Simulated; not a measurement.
Free-standing chains of the atoms of ZrO, named by their start (strip: triangular double chain, ladder: square double chain); atoms and period are relaxed, and energies count from relaxed bulk ZrO (Fm-3m, 11.67 Å³/atom, gap on the mesh 0.00 eV).

The calculation used DFT PBEsol, scalar-relativistic, plane waves, PAW.

Settings: cutoff 420 eV, Γ-centred mesh 1×1×16 on the computed 2-atom cell, Gaussian smearing of 0.05 eV; collinear spin from starting moments 1.5 0.5 μB.

Start (linear chain):

```yaml
crystal:
  lattice:
    - [9.00000, 0.00000, 0.00000]
    - [0.00000, 9.30000, 0.00000]
    - [0.00000, 0.00000, 4.08329]
  atoms:
    - { symbol: Zr, position: [0.50000, 0.50000, 0.00000] }
    - { symbol: O, position: [0.50000, 0.50000, 0.50000] }
```

**Question.** Give the relaxed structure and its energy.

**Answer.** The free energy falls by 39 meV/atom.

- excess energy (eV per host atom): 1.979
- period (Å): 3.968
- gap on the mesh (eV): 0.30
- size of the moment (μB per cell): 2.00

Relaxed structure:
```
CELL_PARAMETERS angstrom
9.00000 0.00000 0.00000
0.00000 9.30000 0.00000
0.00000 0.00000 3.96758
ATOMIC_POSITIONS crystal
Zr 0.50000 0.50000 0.00000
O 0.50000 0.50000 0.50000
```

Each run keeps its start's symmetry and one magnetic start, so lower states can exist.

The run took 14 s on 2 threads of Arm Neoverse V1, on a shared host, peak memory 0.56 GiB.